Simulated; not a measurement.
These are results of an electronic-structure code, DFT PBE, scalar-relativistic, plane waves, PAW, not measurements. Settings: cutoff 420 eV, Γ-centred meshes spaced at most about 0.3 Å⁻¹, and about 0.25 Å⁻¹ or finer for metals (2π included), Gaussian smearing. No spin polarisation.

These are static total energies at zero pressure.

Problem. Order these relaxed structures of HgO by energy, lowest first, with the energy over the lowest of them.
A.

Space group Pm-3m (No. 221). a = 3.020 Å, b = 3.020 Å, c = 3.020 Å, α = 90.00°, β = 90.00°, γ = 90.00°
```tsv
atom	site	symmetry	x	y	z
Hg	1b	m-3m	0.5000	0.5000	0.5000
O	1a	m-3m	0.0000	0.0000	0.0000
```

B.

Space group P3_121 (No. 152). a = 3.808 Å, b = 3.808 Å, c = 9.015 Å, α = 90.00°, β = 90.00°, γ = 120.00°
```tsv
atom	site	symmetry	x	y	z
Hg	3b	.2.	0.2076	0.2076	0.5000
O	3a	.2.	0.5855	0.5855	0.0000
```

C.

Space group Fm-3m (No. 225). a = 4.922 Å, b = 4.922 Å, c = 4.922 Å, α = 90.00°, β = 90.00°, γ = 90.00°
```json
{"atom": "Hg", "site": "4a", "symmetry": "m-3m", "x": "0.0000", "y": "0.0000", "z": "0.0000"}
{"atom": "O", "site": "4b", "symmetry": "m-3m", "x": "0.5000", "y": "0.0000", "z": "0.0000"}
```

Solution. B (0 meV/atom), C (191 meV/atom), A (507 meV/atom). Forms: B P3_121; C rock salt type, Fm-3m; A caesium chloride type, Pm-3m. Counting O atoms around Hg (those within 1.25 times the shortest such distance or 1.15 times the sum of covalent radii; the shortest distance is added where it is long for a bond): B has Hg 2; C has Hg 6 from 2.5 Å; A has Hg 8 from 2.6 Å. Origin: A, invented; B, reached from a Materials Project cell, among other starts; C, reached from a cell as deposited in COD (its symmetry changed), among other starts. The lowest form computed isn't among them: it has space group Pnma (No. 62), 18.7 Å³/atom, is reached from a Materials Project cell and lies under 1 meV/atom below the best shown.

Weakly bound directions are ill-defined at this level, which has no dispersion term (P3_121), and this can change margins and order among such cells. These runs have no spin–orbit coupling, which can matter for Hg. Cells relaxed within their symmetry can be saddle points. Some structure types and database cells were kept out of the candidates from the start, so a known form may be missing.
